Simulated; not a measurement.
Set up this calculation, as the native input.

- Task: single point
- Functional: PBE
- Potentials or basis: built-in PAW
- Cutoff: 420 eV (not typed: the program's choice for these potentials)
- k mesh: 8 × 8 × 7
- Occupations: fermi-dirac, width 0.05 eV
- Spin: collinear spin, random start
- Starting moments: [0.58, 0.0, 0.0] μB

The system is YbSi2.

```
Yb Si
1.0
     3.77100    0.00000    0.00000
    -1.88550    3.26578    0.00000
     0.00000    0.00000    4.09800
Yb Si
1 2
Direct
  0.00000 0.00000 0.00000
  0.66667 0.33333 0.50000
  0.33333 0.66667 0.50000
```

One way to write it, as run:

input.yaml

```yaml
crystal:
  lattice:
    - [3.771, 0.0, 0.0]
    - [-1.8855, 3.2657817977, 0.0]
    - [0.0, 0.0, 4.098]
  atoms:
    - { symbol: Yb, position: [0.0, 0.0, 0.0], spin: 0.58 }
    - { symbol: Si, position: [0.6666666667, 0.3333333333, 0.5] }
    - { symbol: Si, position: [0.3333333333, 0.6666666667, 0.5] }
hamiltonian:
  xc: pbe
  pseudopotentials: { kind: paw }
magnetization:
  spin_polarized: true
kpoints:
  mp_grid: { grid: [8, 8, 7] }
scf:
  occupations: { method: fermi_dirac, width: 0.05 }
output:
  forces: true
  stress: true
  eigenvalues: true
  write_density: true
  write_potential: true
  elf: true
  volumetric_format: npy
```

Potentials or basis: built-in PAW.

Run with:

```console
$ dft run input.yaml --threads 2 --pin off --max-ram 5632MiB --backend cpu --events-out ev --progress --plain --runs-dir out
```

It gave:

| Item | Value |
| --- | --- |
| Pressure | 15.0 GPa |
| Band gap on the k mesh | none (metal or under the smearing width) |
| Net moment | 0.00 μB per cell |
| Absolute moment | 0.00 μB per cell |

Caveat: spin-orbit coupling is left out, which moves the levels of the heavy elements; without U or exact exchange the f levels are misplaced, which can close gaps and shift moments and volumes; the starting moments weren't kept.

Wall time 4.7 s on 2 threads of Intel(R) Xeon(R) Platinum 8259CL CPU @ 2.50GHz (Skylake/Cascade Lake), with other jobs on the host, peak memory 0.4 GiB.
